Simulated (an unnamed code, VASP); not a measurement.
# InGaP2 (Ga0.51In0.49P, zinc blende alloy lattice matched to GaAs) in two plane-wave programs, part 2 of 3

Wanted: the spread between two codes on one cell, functional and k mesh. The cell is invented: As first built, before any earlier steps moved the atoms or strained the cell (in the runner's words): 1x2x2 conventional cells of the GaP type (32 atoms: 16 P, 8 Ga, 8 In); Ga/In share their sites, the best of 600 random draws by like-pair counts in two shells; start lattice by linear mixing of the end members' cells; atoms moved at random by 0.02 A. It may not be a known or stable phase. The structure shown is the start of the unnamed-code relaxation below; VASP solves that cell, so the two are compared at the walk's first step.

VASP 6.6.1 and the unnamed code.

So far: The structure; the unnamed code: relaxation, PBEsol.

### Step 3. VASP: single point, PBEsol, start cell

Level of this step: PBEsol; plane waves and PAW (P, Ga_d, In_d); invented cell (VASP).

The same cell, functional, mesh and smearing now go to VASP, with its own data sets.

Lines of VASP's logs that name or quote its potential files are left out.

INCAR

```
SYSTEM = InGaP2
PREC = Accurate
ENCUT = 400
EDIFF = 1E-06
NELM = 120
ISMEAR = -1
SIGMA = 0.01
LREAL = Auto
ALGO = Normal
GGA = PS
NBANDS = 168
LORBIT = 11
LWAVE = .FALSE.
LCHARG = .FALSE.
ISIF = 2
ISYM = 0
LASPH = .TRUE.
GGA_COMPAT = .FALSE.
EFERMI = MIDGAP
KPAR = 4
```

POSCAR

```
InGaP2
1.0
    5.6516400000      0.0000000000      0.0000000000
    0.0000000000     11.3032900000      0.0000000000
    0.0000000000      0.0000000000     11.3032900000
P Ga In
16 8 8
Direct
    0.2405673397      0.1260694895      0.3745635120
    0.2446723429      0.3762267446      0.1249105349
    0.7604341395      0.1210709448      0.1235834876
    0.7501716316      0.3743157966      0.3761471218
    0.2531477589      0.1258483150      0.8751168907
    0.2475387675      0.3753243525      0.6265786333
    0.7504370413      0.1212921194      0.6279941504
    0.7482429879      0.3765629299      0.8741171818
    0.2538378241      0.6244288167      0.3776511087
    0.2546340531      0.8738694663      0.1198412144
    0.7512332703      0.6232610152      0.1267507071
    0.7513571282      0.8743472033      0.3733337816
    0.2470079481      0.6276137302      0.8767093475
    0.2492550835      0.8755769338      0.6266405622
    0.7493577086      0.6218101102      0.6279499155
    0.7488799711      0.8739313952      0.8750638089
    0.9966310664      0.9980899366      0.0004069612
    0.9975157653      0.2507676968      0.2507323089
    0.0070422037      0.2495468134      0.7501798149
    0.4981208994      0.0021409696      0.7508875734
    0.5014119795      0.2533775564      0.5005356847
    0.0010262508      0.4977134976      0.9969398290
    0.4982447573      0.5002083464      0.2480959084
    0.4966876871      0.7513830044      0.9990277167
    0.4979970416      0.9994258309      0.2480959084
    0.5031282955      0.2525724811      0.0018844071
    0.0055382155      0.9965505618      0.5016504044
    0.9996213488      0.7524888771      0.2489009837
    0.0029725885      0.5032074732      0.5011461265
    0.0006015953      0.7497905477      0.7510202782
    0.4995187238      0.4980319889      0.7511972178
    0.5061008840      0.7508079506      0.5020219777
```

KPOINTS

```
Points of the shifted mesh
12
Reciprocal
 0.0000000000  0.2500000000  0.2500000000 1
 0.0000000000  0.2500000000  0.7500000000 1
 0.0000000000  0.7500000000  0.2500000000 1
 0.0000000000  0.7500000000  0.7500000000 1
 0.3333333333  0.2500000000  0.2500000000 1
 0.3333333333  0.2500000000  0.7500000000 1
 0.3333333333  0.7500000000  0.2500000000 1
 0.3333333333  0.7500000000  0.7500000000 1
 0.6666666667  0.2500000000  0.2500000000 1
 0.6666666667  0.2500000000  0.7500000000 1
 0.6666666667  0.7500000000  0.2500000000 1
 0.6666666667  0.7500000000  0.7500000000 1
```

PAW data sets: P, Ga_d and In_d (PBE family, release 64).

Started as:

```sh
> mpirun -np 4 vasp_std
```

Numbers of over 12 decimals in the logs are rounded to 6 here.

The log of the run:

```text
[banner, memory and clock lines left out]
running    4 mpi-ranks, on    1 nodes
[...]
|                                                                             |
|               ----> ADVICE to this user running VASP <----                  |
|                                                                             |
|     You enforced a specific xc type in the INCAR file but a different       |
|     [... a line on the potential file left out ...]
|     I HOPE YOU KNOW WHAT YOU ARE DOING!                                     |
|                                                                             |

 LDA part: xc-table for (Slater+PW92), standard interpolation
 POSCAR, INCAR and KPOINTS ok, starting setup
[...]
entering main loop
       N       E                     dE             d eps       ncg     rms          rms(c)
DAV:   1     0.327995746021E+04    0.32800E+04   -0.10199E+05  4128   0.193E+03
DAV:   2     0.604485148053E+03   -0.26755E+04   -0.26067E+04  4128   0.577E+02
DAV:   3    -0.640274566073E+02   -0.66851E+03   -0.62809E+03  4664   0.247E+02
DAV:   4    -0.149940011330E+03   -0.85913E+02   -0.83561E+02  5072   0.803E+01
[...]
DAV:  16    -0.150336791839E+03   -0.99007E-05   -0.18281E-04  6160   0.514E-02    0.393E-02
DAV:  17    -0.150336791347E+03    0.49159E-06   -0.12155E-05  4736   0.212E-02    0.217E-02
DAV:  18    -0.150336792115E+03   -0.76767E-06   -0.64519E-06  3216   0.125E-02
   1 F= -.15033679E+03 E0= -.15033679E+03  d E =0.000000E+00
```

Hardware: 4 MPI ranks of Intel Xeon Platinum 8259CL at 2.50GHz (Skylake/Cascade Lake), shared host.

OUTCAR, selected parts (step 3):

```text
  Total        5.1140087      4.9009076      5.2952063     -0.0114528     -1.0681618     -0.9528919
  in kB       11.3471765     10.8743389     11.7492254     -0.0254119     -2.3700820     -2.1143164
  external PRESSURE =      11.3235803 kB  Pullay stress =       0.0000000 kB

 POSITION                                       TOTAL-FORCE (eV/Angst)
 -----------------------------------------------------------------------------------
      1.35960      1.42500      4.23380         0.592493      1.459469     -0.048432
      1.38280      4.25260      1.41190        -0.615035      0.637895      0.822749
      4.29770      1.36850      1.39690         0.995179      0.455864      0.132218
      4.23970      4.23100      4.25170        -0.747474     -0.488898     -0.839763
      1.43070      1.42250      9.89170        -0.870863     -0.797445     -0.531229
      1.39900      4.24240      7.08240         0.059171     -1.578745     -0.170912
      4.24120      1.37100      7.09840        -0.687263      1.105997      0.440864
      4.22880      4.25640      9.88040         1.947536     -0.356321      0.115813
      1.43460      7.05810      4.26870         0.730874     -0.323901     -1.198662
      1.43910      9.87760      1.35460        -0.297567      0.077986     -1.125175
      4.24570      7.04490      1.43270        -0.838438     -0.665996     -1.093077
      4.24640      9.88300      4.21990        -0.139902      0.262737      0.248751
      1.39600      7.09410      9.90970         0.345881     -0.451048      1.413272
      1.40870      9.89690      7.08310         1.183561      0.459199      0.871446
[...]
-----------------------------------------------------------------------------------
    total drift:                               -0.003480     -0.000735     -0.008373

  FREE ENERGIE OF THE ION-ELECTRON SYSTEM (eV)
  ---------------------------------------------------
  free  energy   TOTEN  =      -150.3367921150 eV

  energy  without entropy=     -150.3367921150  energy(sigma->0) =     -150.33679211

[... 3 further parts left out ...]
[key lines of the parts left out:]
E-fermi :   5.6938
```

The run ends at a pressure of 1.13 GPa, with forces up to 2.0 eV/Å.

### Step 4. Comparison

Known differences besides the potentials themselves: the cutoff is 420 eV in the unnamed code and 400 eV in VASP (PREC = Accurate, projectors in real space); the unnamed code makes its cores anew for this functional, VASP keeps those of its PBE data sets. Total energies have different zeros and are not compared.

Forces on 10 of the 32 atoms, those with the largest forces and the largest differences (eV/Å; atoms numbered as in POSCAR):

```
atom         unnamed x, y, z            VASP x, y, z
  P1    0.594, 1.458, -0.047    0.592, 1.459, -0.048
  P3     0.991, 0.459, 0.134     0.995, 0.456, 0.132
  P6   0.058, -1.577, -0.171   0.059, -1.579, -0.171
  P8    1.948, -0.357, 0.114    1.948, -0.356, 0.116
 P11  -0.838, -0.666, -1.094  -0.838, -0.666, -1.093
 P13    0.348, -0.453, 1.412    0.346, -0.451, 1.413
 P14     1.186, 0.457, 0.874     1.184, 0.459, 0.871
 P16    -0.915, 0.920, 0.749    -0.914, 0.920, 0.749
Ga20    0.013, -0.134, 0.127    0.014, -0.129, 0.128
In29  -0.195, -0.450, -0.142  -0.194, -0.445, -0.143
```

The forces differ by 1.9 meV/Å r.m.s., which is 0.3 % of the r.m.s. force of 0.581 eV/Å (both taken over all components).

### Step 5. The unnamed code: relaxation, LDA

The two programs are compared at the cell with which this relaxation starts, whose forces are those of its first step.

The structure compared here is the start of the unnamed-code relaxation; VASP solves that cell, so the two are compared at the walk's first step.

input.yaml

```yaml
crystal:
  lattice:
    - [5.65164, 0.0, 0.0]
    - [0.0, 11.30329, 0.0]
    - [0.0, 0.0, 11.30329]
  atoms:
    - { symbol: P, position: [0.24057, 0.12607, 0.37456] }
    - { symbol: P, position: [0.24468, 0.37623, 0.12491] }
    - { symbol: P, position: [0.76044, 0.12107, 0.12358] }
    - { symbol: P, position: [0.75018, 0.37432, 0.37615] }
    - { symbol: P, position: [0.25315, 0.12585, 0.87512] }
    - { symbol: P, position: [0.24754, 0.37532, 0.62658] }
    - { symbol: P, position: [0.75043, 0.12129, 0.62799] }
    - { symbol: P, position: [0.74825, 0.37656, 0.87412] }
    - { symbol: P, position: [0.25384, 0.62443, 0.37765] }
    - { symbol: P, position: [0.25464, 0.87387, 0.11984] }
    - { symbol: P, position: [0.75124, 0.62326, 0.12675] }
    - { symbol: P, position: [0.75135, 0.87435, 0.37333] }
    - { symbol: P, position: [0.24701, 0.62761, 0.87671] }
    - { symbol: P, position: [0.24925, 0.87558, 0.62664] }
    - { symbol: P, position: [0.74936, 0.62181, 0.62795] }
    - { symbol: P, position: [0.74888, 0.87393, 0.87506] }
    - { symbol: Ga, position: [0.99664, 0.99809, 0.00041] }
    - { symbol: Ga, position: [0.99752, 0.25077, 0.25073] }
    - { symbol: Ga, position: [0.00704, 0.24955, 0.75018] }
    - { symbol: Ga, position: [0.49812, 0.00214, 0.75089] }
    - { symbol: Ga, position: [0.50141, 0.25338, 0.50054] }
    - { symbol: Ga, position: [0.00102, 0.49771, 0.99694] }
    - { symbol: Ga, position: [0.49825, 0.50021, 0.2481] }
    - { symbol: Ga, position: [0.49668, 0.75138, 0.99903] }
    - { symbol: In, position: [0.498, 0.99943, 0.2481] }
    - { symbol: In, position: [0.50313, 0.25257, 0.00188] }
    - { symbol: In, position: [0.00553, 0.99655, 0.50165] }
    - { symbol: In, position: [0.99962, 0.75249, 0.2489] }
    - { symbol: In, position: [0.00298, 0.50321, 0.50115] }
    - { symbol: In, position: [0.00061, 0.74979, 0.75102] }
    - { symbol: In, position: [0.49951, 0.49803, 0.7512] }
    - { symbol: In, position: [0.5061, 0.75081, 0.50202] }
kpoints:
  mp_grid: { grid: [3, 2, 2], shift: [0.0, 0.5, 0.5] }
hamiltonian:
  xc: lda
scf:
  occupations: { method: fermi_dirac, width: 0.01 }
output:
  forces: true
  stress: true
relax:
  f_tol: 0.02
  max_steps: 45
  cell: { stress_tol: 0.1 }
```

Started as:

```sh
> dft run input.yaml --threads 8 --pin off --max-ram 15360MiB --backend cpu --events-out ev --progress --plain --runs-dir out
```

The log of the run:

```text
[...]
Crystal: 32 atoms, lattice volume = 722.078 Å³
Basis set: ecut = 420 eV, 14135 PW (Γ)
Bands: 176, of which v1, the nominal top of the filled ones, is band 144 counted from 1 (143 counted from 0)
Symmetry: 1 space group operations
[...]
k-points: 6 of 12 (time reversal used)
[...]
- { symbol: In, position: [0.501167, 0.249952, 0.000313648] }
    - { symbol: In, position: [6.494856276651441e-5, 1.009045, 0.505343] }
    - { symbol: In, position: [1.000016, 0.744859, 0.241166] }
    - { symbol: In, position: [7.819061884789785e-5, 0.490773, 0.495253] }
    - { symbol: In, position: [1.000793614688582e-5, 0.754945, 0.759457] }
    - { symbol: In, position: [0.500038, 0.495170, 0.755058] }
    - { symbol: In, position: [0.500065, 0.749954, 0.500313] }
[key lines of the parts left out:]
SCF converged after 5 iterations
Free energy (F): -84937.982284 eV
Fermi energy:    7.944596 eV
P = ⅓ Tr σ = 0.0033 GPa (0.033 kbar)
```

The job ended after 37 s (8 threads of Intel Xeon 6975P-C (Granite Rapids), shared host; peak memory 3.4 GiB).

### Step 6. VASP: single point, LDA, start cell

The same cell, functional (in two slightly different forms), mesh and smearing now go to VASP, with its own data sets.

Edit INCAR of step 3 so:

```diff
@@ -9,3 +9,3 @@
 ALGO = Normal
-GGA = PS
+GGA = PW92
 NBANDS = 168
```

POSCAR is that of step 3.

KPOINTS is that of step 3.

Potentials, in the order of the species: P, Ga_d and In_d (LDA family, release 64).

Started as:

```sh
> mpirun -np 4 vasp_std
```

The log of the run:

```text
[banner, memory and clock lines left out]
running    4 mpi-ranks, on    1 nodes
[...]
[... a notice as in an earlier step ...]

 LDA part: xc-table for (Slater(with rela. corr.)+PW92), standard interpolation
 POSCAR, INCAR and KPOINTS ok, starting setup
[...]
entering main loop
       N       E                     dE             d eps       ncg     rms          rms(c)
DAV:   1     0.329534229044E+04    0.32953E+04   -0.10216E+05  4128   0.194E+03
DAV:   2     0.625511300208E+03   -0.26698E+04   -0.25983E+04  4064   0.579E+02
DAV:   3    -0.671282086269E+02   -0.69264E+03   -0.65154E+03  4688   0.250E+02
DAV:   4    -0.158114780256E+03   -0.90987E+02   -0.88374E+02  5016   0.819E+01
[...]
DAV:  15    -0.158623814038E+03   -0.47674E-06   -0.76820E-05  5728   0.760E-02    0.423E-02
DAV:  16    -0.158623818431E+03   -0.43932E-05   -0.45999E-05  4616   0.236E-02    0.129E-02
DAV:  17    -0.158623818137E+03    0.29443E-06   -0.27750E-06  3072   0.259E-02
   1 F= -.15862382E+03 E0= -.15862382E+03  d E =0.000000E+00
```

From OUTCAR (step 6):

```text
  Total       -3.4337987     -3.6348869     -3.2549595     -0.0296222     -1.0205084     -0.8595236
  in kB       -7.6190564     -8.0652393     -7.2222403     -0.0657270     -2.2643468     -1.9071470
  external PRESSURE =      -7.6355120 kB  Pullay stress =       0.0000000 kB

 POSITION                                       TOTAL-FORCE (eV/Angst)
 -----------------------------------------------------------------------------------
      1.35960      1.42500      4.23380         0.580588      1.407151     -0.049235
      1.38280      4.25260      1.41190        -0.585940      0.615353      0.793277
      4.29770      1.36850      1.39690         0.949224      0.447882      0.130475
      4.23970      4.23100      4.25170        -0.722853     -0.472177     -0.813508
      1.43070      1.42250      9.89170        -0.841587     -0.769733     -0.520024
      1.39900      4.24240      7.08240         0.063565     -1.524387     -0.165147
      4.24120      1.37100      7.09840        -0.661369      1.071125      0.425560
      4.22880      4.25640      9.88040         1.885829     -0.343691      0.119152
      1.43460      7.05810      4.26870         0.702519     -0.309393     -1.161161
      1.43910      9.87760      1.35460        -0.293980      0.075894     -1.079788
      4.24570      7.04490      1.43270        -0.814332     -0.639847     -1.057769
      4.24640      9.88300      4.21990        -0.133470      0.252014      0.246410
      1.39600      7.09410      9.90970         0.337884     -0.440859      1.362299
      1.40870      9.89690      7.08310         1.146689      0.443363      0.838470
[...]
-----------------------------------------------------------------------------------
    total drift:                               -0.003920     -0.000818     -0.008392

  FREE ENERGIE OF THE ION-ELECTRON SYSTEM (eV)
  ---------------------------------------------------
  free  energy   TOTEN  =      -158.6238181369 eV

  energy  without entropy=     -158.6238181369  energy(sigma->0) =     -158.62381814

[... 2 parts as in an earlier step ...]

[... 1 further part left out ...]
[key lines of the parts left out:]
E-fermi :   5.5896
```

The run ends at a pressure of -0.76 GPa, with forces up to 1.9 eV/Å.

### Step 7. Differences

What differs besides the data sets and the points named for the pairs above, as far as they apply: VASP's log shows a relativistic correction to its local exchange, the unnamed code's none. Total energies have different zeros and are not compared.

Forces on 9 of the 32 atoms, those with the largest forces and the largest differences (eV/Å; atoms numbered as in POSCAR):

```
atom         unnamed x, y, z            VASP x, y, z
  P1    0.580, 1.409, -0.050    0.581, 1.407, -0.049
  P6   0.062, -1.527, -0.165   0.064, -1.524, -0.165
  P8    1.889, -0.343, 0.119    1.886, -0.344, 0.119
  P9   0.704, -0.308, -1.165   0.703, -0.309, -1.161
 P11  -0.816, -0.642, -1.058  -0.814, -0.640, -1.058
 P13    0.340, -0.442, 1.365    0.338, -0.441, 1.362
 P14     1.150, 0.443, 0.843     1.147, 0.443, 0.838
 P16    -0.886, 0.892, 0.729    -0.885, 0.891, 0.727
In30   -0.176, 0.036, -0.082   -0.175, 0.037, -0.078
```

The forces differ by 1.5 meV/Å r.m.s., which is 0.3 % of the r.m.s. force of 0.562 eV/Å (both taken over all components).

### Step 8. The unnamed code: relaxation, PBE

The two programs are compared at the cell with which this relaxation starts, whose forces are those of its first step.

The structure compared here is the start of the unnamed-code relaxation; VASP solves that cell, so the two are compared at the walk's first step.

input.yaml

```yaml
crystal:
  lattice:
    - [5.65164, 0.0, 0.0]
    - [0.0, 11.30329, 0.0]
    - [0.0, 0.0, 11.30329]
  atoms:
    - { symbol: P, position: [0.25126, 0.12519, 0.37335] }
    - { symbol: P, position: [0.2499, 0.37623, 0.12262] }
    - { symbol: P, position: [0.74838, 0.12164, 0.12272] }
    - { symbol: P, position: [0.74348, 0.37458, 0.37276] }
    - { symbol: P, position: [0.25096, 0.12528, 0.87467] }
    - { symbol: P, position: [0.24109, 0.37405, 0.62491] }
    - { symbol: P, position: [0.7504, 0.12229, 0.62415] }
    - { symbol: P, position: [0.74654, 0.37357, 0.87688] }
    - { symbol: P, position: [0.24714, 0.62494, 0.37656] }
    - { symbol: P, position: [0.24793, 0.8748, 0.1252] }
    - { symbol: P, position: [0.75023, 0.62283, 0.12513] }
    - { symbol: P, position: [0.75481, 0.87226, 0.37652] }
    - { symbol: P, position: [0.25042, 0.62386, 0.87854] }
    - { symbol: P, position: [0.2527, 0.87288, 0.62513] }
    - { symbol: P, position: [0.75204, 0.62467, 0.62621] }
    - { symbol: P, position: [0.74976, 0.87618, 0.87755] }
    - { symbol: Ga, position: [0.99761, 0.00036, 0.99918] }
    - { symbol: Ga, position: [0.50045, 0.9979, 0.24897] }
    - { symbol: Ga, position: [0.99931, 0.00159, 0.50203] }
    - { symbol: Ga, position: [0.49532, 0.99859, 0.75114] }
    - { symbol: Ga, position: [0.49295, 0.24918, 0.49983] }
    - { symbol: Ga, position: [0.00445, 0.50122, 0.99942] }
    - { symbol: Ga, position: [0.4987, 0.74956, 0.0027] }
    - { symbol: Ga, position: [0.99849, 0.74946, 0.75062] }
    - { symbol: In, position: [0.99957, 0.24965, 0.24803] }
    - { symbol: In, position: [0.49996, 0.24922, 0.00206] }
    - { symbol: In, position: [0.00231, 0.24996, 0.75118] }
    - { symbol: In, position: [0.9988, 0.75186, 0.24999] }
    - { symbol: In, position: [0.50206, 0.49772, 0.25061] }
    - { symbol: In, position: [0.99403, 0.4964, 0.49946] }
    - { symbol: In, position: [0.49682, 0.50029, 0.75397] }
    - { symbol: In, position: [0.49706, 0.7489, 0.50036] }
kpoints:
  mp_grid: { grid: [3, 2, 2], shift: [0.0, 0.5, 0.5] }
hamiltonian:
  xc: pbe
scf:
  occupations: { method: fermi_dirac, width: 0.01 }
output:
  forces: true
  stress: true
relax:
  f_tol: 0.02
  max_steps: 45
  cell: { stress_tol: 0.1 }
```

Started as:

```sh
> dft run input.yaml --threads 8 --pin off --max-ram 15360MiB --backend cpu --events-out ev --progress --plain --runs-dir out
```

The log of the run:

```text
[...]
Crystal: 32 atoms, lattice volume = 722.078 Å³
Basis set: ecut = 420 eV, 14135 PW (Γ), exchange–correlation on 80×160×160 points (8 copies of the dense FFT grid, shifted against one another)
Bands: 176, of which v1, the nominal top of the filled ones, is band 144 counted from 1 (143 counted from 0)
Symmetry: 1 space group operations
[...]
- { symbol: In, position: [0.999851, 0.242983, 0.251806] }
    - { symbol: In, position: [0.499147, 0.245817, 0.000317651] }
    - { symbol: In, position: [-0.00159517, 0.242740, 0.748764] }
    - { symbol: In, position: [0.999568, 0.755323, 0.244029] }
    - { symbol: In, position: [0.498945, 0.498935, 0.246129] }
    - { symbol: In, position: [0.998921, 0.495930, 0.503068] }
    - { symbol: In, position: [0.498512, 0.504011, 0.754296] }
    - { symbol: In, position: [0.498850, 0.757869, 0.505125] }
[key lines of the parts left out:]
SCF converged after 7 iterations
Free energy (F): -87147.853266 eV
Fermi energy:    7.335627 eV
P = ⅓ Tr σ = 0.0030 GPa (0.030 kbar)
```

Run time: 40 s. Hardware: 8 threads of Intel Xeon 6975P-C (Granite Rapids), shared host; peak memory 3.6 GiB.

[end of part 2 of 3]

[Lines on the potential files, build, host, timing and source positions are cut from VASP's logs without a mark.]

[Logs are printed without paths, hosts, clocks, repeated set-up lines and the standing remarks that a program may print on its own settings, such as how far it seeks lower states.]

[Hosts, paths, dates, database ids (printed as entryN), source tags and the programs' standing remarks are cut or masked in the printed files.]

[VASP runs that did not converge can be left out without a line of their own.]
